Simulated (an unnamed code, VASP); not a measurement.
## Two plane-wave programs on Pb

```
CELL_PARAMETERS angstrom
0.00000 1.92976 1.92976
1.92976 0.00000 1.92976
1.92976 1.92976 0.00000
ATOMIC_POSITIONS crystal
Pb 0.00000 0.00000 0.00000
```

Alike in both runs: task relaxation of cell and atoms; functional r2SCAN; k mesh 8 × 8 × 8; occupations gaussian, width 0.1 eV; no spin polarisation.

```csv
,VASP,unnamed code
version,VASP 6.6.1,unnamed code
potentials or method,"VASP PAW PBE potentials, release 64 (Pb_d)","scalar-relativistic, plane waves, PAW"
plane-wave cutoff (eV),600,500
valence electrons in the cell,14,14
```

|  | VASP | unnamed code | unnamed code less VASP |
| --- | --- | --- | --- |
| gap on the k mesh at the Fermi level, each at its own relaxed structure (eV) | none | none | - |
| relaxed volume (Å³/atom) | 31.16 | 31.25 | +0.087 |
| relaxed cell length with the largest relative difference (Å) | 3.532 | 3.535 | +0.0033 |
| energy change over the relaxation (meV/atom) | -5663 | -5632 | +30.6 |

A gap of «none» marks a metal or a gap that the smearing closes.

Caveats: the volume moved by over 15 % (VASP); the PAW data sets were made with another functional, which shifts forces and pressure a little (VASP). The runs have no spin-orbit coupling, so splittings on Pb are missing. Zero-point motion and thermal expansion aren't in these numbers.

Time and hardware:

- unnamed code: 14 s of wall time on 1 thread of a virtual AMD Turin (Zen 5), started by `dft run input.yaml --threads 1 --pin off --max-ram 2560MiB --backend cpu --events-out ev --progress --plain --runs-dir out`.

Each time is that of a single run on a host shared with other jobs, which can slow it. The unnamed code's time covers its whole relaxation, of 12 steps. The unnamed code was a development build. These times show the scale of the cost.
